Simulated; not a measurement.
# How much do the gradients of YPH4O6 depend on the method?

Cell: a computed structure from the Materials Project (it need not be an observed phase), atoms as given.

Space group C2/c (No. 15); a = 6.2492, b = 15.0481, c = 5.6122 Å, β = 115.36°.

| site | Wyckoff | site symmetry | x | y | z |
| --- | --- | --- | --- | --- | --- |
| Y | 4e | 2 | 0.5000 | 0.6720 | 0.2500 |
| H3 | 8f | 1 | 0.2368 | 0.0839 | 0.7549 |
| H7 | 8f | 1 | 0.2401 | 0.0024 | 0.5730 |
| P | 4e | 2 | 0.5000 | 0.1677 | 0.2500 |
| O13 | 8f | 1 | 0.7209 | 0.1113 | 0.4223 |
| O17 | 8f | 1 | 0.5883 | 0.2264 | 0.0824 |
| O21 | 8f | 1 | 0.2095 | 0.0672 | 0.5726 |

One atom of each set is listed; the run and its k-mesh use a cell of 24 atoms with edges of 8.15, 8.15, 5.61 Å.

First run. All values are calculated (DFT, PBE, plane waves and PAW, scalar-relativistic, 420 eV cutoff, Γ-centred 5×5×5 k-points, Fermi–Dirac smearing 0.02 eV), not measured.

```
site  V_zz (10²¹ V/m²)     η
   Y              3.52  0.67
  H3              3.07  0.16
  H7              3.07  0.16
   P             -0.95  0.74
 O13              7.98  0.22
 O17              8.31  0.27
 O21            -14.14  0.67
```

Second run. The same atoms and settings, except that the functional is r2SCAN and the cutoff is 500 eV.

(1) Given the first result, estimate the second.

Answers

(1) 

```
site    V_zz     η  change of V_zz
   Y    3.77  0.64           +0.25
  H3    2.97  0.17           -0.10
  H7    2.97  0.16           -0.10
   P   -1.08  0.61           -0.13
 O13    8.18  0.19           +0.20
 O17    8.42  0.24           +0.11
 O21  -14.40  0.69           -0.26
```

The largest change of V_zz is on O21, from -14.14 to -14.40. In per cent, |V_zz| changes by +7 on Y, -3 on H, +14 on P, +1 to +2 on O (all sites that start above 0.5).

Without spin–orbit coupling (the program notes it for Y) the gradients can shift by some per cent, and by up to a factor of two, as the program warns. The lattice is static: at room temperature water may turn and average the couplings of its hydrogen.
For the first run: The largest force is 0.3 eV/Å, so the atoms aren't at the calculated equilibrium and relaxing them would move these values.
For the second run: The largest force is 0.6 eV/Å, so the atoms aren't at the calculated equilibrium and relaxing them would move these values.

Timing: of two timed runs behind this (inputs of 24 atoms), the shorter needed 37 s of wall time and the longer 78 s, on one thread of Intel Xeon 6975P-C (Granite Rapids). Launch command: `dft run input.yaml --threads 1 --pin off --max-ram 2560MiB --backend cpu --events-out ev --progress --plain --runs-dir out`. The hosts were shared, so the times are rough. The program was a development build.
